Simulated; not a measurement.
## How much do the gradients of In₅AgS₈ depend on the method?

Cell: a Materials Project structure (computed, not necessarily an observed phase), taken as it stands.

```cif
data_In5AgS8
_symmetry_space_group_name_H-M 'F-43m'
_symmetry_Int_Tables_number 216
_cell_length_a 10.8840
_cell_length_b 10.8840
_cell_length_c 10.8840
_cell_angle_alpha 90.000
_cell_angle_beta 90.000
_cell_angle_gamma 90.000
loop_
_atom_site_label
_atom_site_type_symbol
_atom_site_symmetry_multiplicity
_atom_site_Wyckoff_symbol
_atom_site_fract_x
_atom_site_fract_y
_atom_site_fract_z
In1 In 4 a 0.0000 0.0000 0.0000
In2 In 16 e 0.3810 0.3810 0.6190
Ag Ag 4 c 0.7500 0.2500 0.7500
S7 S 16 e 0.3823 0.6177 0.6177
S11 S 16 e 0.1339 0.6339 0.3661
```

One atom of each set is listed; the run and its k-mesh use a cell of 14 atoms with edges of 7.70, 7.70, 7.70 Å.

First run. Level of theory: DFT, PBE, plane waves and PAW, scalar-relativistic, 420 eV cutoff, Γ-centred 5×5×5 k-points, Fermi–Dirac smearing 0.02 eV.

| site | V_zz (10²¹ V/m²) | η |
| --- | --- | --- |
| In2 | 0.16 | 0.00 |
| S7 | -0.15 | 0.00 |
| S11 | 8.38 | 0.00 |

Second run. The same atoms and settings, except that the functional is r2SCAN, the cutoff is 500 eV and the Fermi–Dirac smearing is 0.05 eV.

Q: Given the first result, estimate the second.

A: 

```csv
site,V_zz,η,change of V_zz
In2,0.30,0.00,+0.14
S7,-0.59,0.00,-0.44
S11,8.04,0.00,-0.34
```

The largest change of V_zz is on S7, from -0.15 to -0.59. In per cent, |V_zz| changes by -4 on S (all sites that start above 2). Sites without a gradient aren't listed. The first run finds no gap above 0.1 eV, the second does.

Without spin–orbit coupling (the program notes it for Ag and In) the gradients can shift by some per cent, and by up to a factor of two, as the program warns.
For the first run: The run finds no gap above 0.1 eV (a metal, or nearly one), so the gradients can move by 10 % or more with the k-mesh. Semilocal functionals make gaps too small and can close them, so the real compound need not be a metal.
For the second run: With a gap of 0.5 eV on this mesh, small gradients can still move by 0.1 × 10²¹ V/m² or more as the k-mesh gets denser.

Cost: of two timed runs behind this (inputs of 14 atoms), the shorter took 32 s of wall time and the longer 62 s, on one thread of Arm Neoverse V2. Launch command: `dft run input.yaml --threads 1 --pin off --max-ram 2560MiB --backend cpu --events-out ev --progress --plain --runs-dir out`. The hosts were shared with other jobs. The program was a development build.
